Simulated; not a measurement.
**Which of these structures of Lu lies lowest?**

Method: DFT, r2SCAN, all-electron LAPW, scalar-relativistic.

Each cell is taken as listed (from a database or a relaxation; residual pressures are under 0.6 GPa and forces under 0.08 eV/Å), on meshes of about 0.2 Å⁻¹ spacing; energies are extrapolated to zero smearing, with no zero-point or thermal terms. Other structures, the observed one among them, may be missing from this set and lie lower. No run is spin-polarised.

No spin–orbit coupling, which matters for the heavy atoms here.

Order the structures by energy per atom, lowest first, and give the differences.
A.
```
Lu
1.0
     3.51805    0.00000    0.00000
    -1.75903    3.04672    0.00000
     0.00000    0.00000    5.44608
Lu
2
Direct
  0.33333 0.66667 0.25000
  0.66667 0.33333 0.75000
```
(MP-relaxed cell mp-145; 12×12×7 mesh on the primitive cell, smearing 0.03 eV, P = -0.3 GPa)
B.
Space group Im-3m (No. 229). a = 3.900 Å, b = 3.900 Å, c = 3.900 Å, α = 90.00°, β = 90.00°, γ = 90.00°
```
atom  site  symmetry       x       y       z
  Lu    2a      m-3m  0.0000  0.0000  0.0000
```
(bcc type, relaxed by us; 15×15×15 mesh on the primitive cell, smearing 0.08 eV, P = -0.1 GPa)

A (0 meV/atom), B (113 meV/atom).

Timing: of two timed runs behind this, the shorter took 19 s of wall time and the longer 54 s, on one thread of Arm Neoverse V1 or Intel Xeon Platinum 8488C (Sapphire Rapids). Launch command: `dft run input.yaml --threads 1 --pin off --max-ram 2048MiB --backend cpu --events-out ev --progress --plain --runs-dir out`. The hosts were shared, so the times are rough. The program was a development build.
